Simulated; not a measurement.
Perturbing WO₃

Base: a COD entry whose atoms were relaxed with PBE, the cell held.

```yaml
crystal:
  lattice:
    - [5.26100, 0.00000, 0.00000]
    - [0.00000, 5.12800, 0.00000]
    - [-0.27365, 0.00000, 7.64510]
  atoms:
    - { symbol: W, position: [0.25497, 0.26304, 0.28627] }
    - { symbol: W, position: [0.74503, 0.76304, 0.21373] }
    - { symbol: W, position: [0.74503, 0.73696, 0.71373] }
    - { symbol: W, position: [0.25497, 0.23696, 0.78627] }
    - { symbol: O, position: [0.95841, 0.04434, 0.20827] }
    - { symbol: O, position: [0.04159, 0.54434, 0.29173] }
    - { symbol: O, position: [0.04159, 0.95566, 0.79173] }
    - { symbol: O, position: [0.95841, 0.45566, 0.70827] }
    - { symbol: O, position: [0.44943, 0.95420, 0.20838] }
    - { symbol: O, position: [0.55057, 0.45420, 0.29162] }
    - { symbol: O, position: [0.55057, 0.04580, 0.79162] }
    - { symbol: O, position: [0.44943, 0.54580, 0.70838] }
    - { symbol: O, position: [0.25187, 0.33430, 0.00768] }
    - { symbol: O, position: [0.74813, 0.83430, 0.49232] }
    - { symbol: O, position: [0.74813, 0.66570, 0.99232] }
    - { symbol: O, position: [0.25187, 0.16570, 0.50768] }
```

Sites (sets of like atoms) are named by element and the number of their first atom in this list.

Method: Kohn–Sham DFT, PBE, plane waves and PAW (field gradients read without the response of the frozen cores, which leaves them typically 4 to 6 % off), scalar-relativistic, 420 eV cutoff, Γ-centred 4×4×3 k-points, Fermi–Dirac smearing 0.02 eV.

Task: Variant: x and y stretched by 3 %, ions at fixed fractional positions. What happens to the gradients (10²¹ V/m²)?

Result: 

| site | atoms | V_zz base | η base | V_zz variant | η variant |
| --- | --- | --- | --- | --- | --- |
| W | 1, 2, 3, 4 | 14.25 | 0.36 | 9.38 | 0.34 |
| O5 | 5, 6, 7, 8 | 4.01 | 0.41 | 4.99 | 0.42 |
| O9 | 9, 10, 11, 12 | 4.48 | 0.12 | 5.45 | 0.19 |
| O13 | 13, 14, 15, 16 | 2.67 | 0.18 | 2.62 | 0.22 |

The largest change of V_zz is on W, from 14.25 to 9.38. In per cent, |V_zz| changes by -34 on W, -2 to +25 on O (all sites that start above 0.5). On W V_xx and V_yy change places (or their axes turn by over 50°), so the two values of η hide a larger change.

Without spin–orbit coupling the gradients at and beside W can be off by some per cent, at some sites by more.
For the base: At this cell the principal stresses reach 5 GPa in size with PBE, which can matter for small gradients.
For the variant: At this changed cell the PBE pressure is -9 GPa. The atoms aren't relaxed in the changed cell (largest force 0.9 eV/Å).

Of two timed runs behind this (inputs of 16 atoms), the shorter took 15 s of wall time and the longer 55 s, on one thread of AMD EPYC 9R14 (Zen 4). Launch command: `dft run input.yaml --threads 1 --pin off --max-ram 3072MiB --backend cpu --events-out ev --progress --plain --runs-dir out`. The hosts were shared, so the times are rough. The program was a development build.
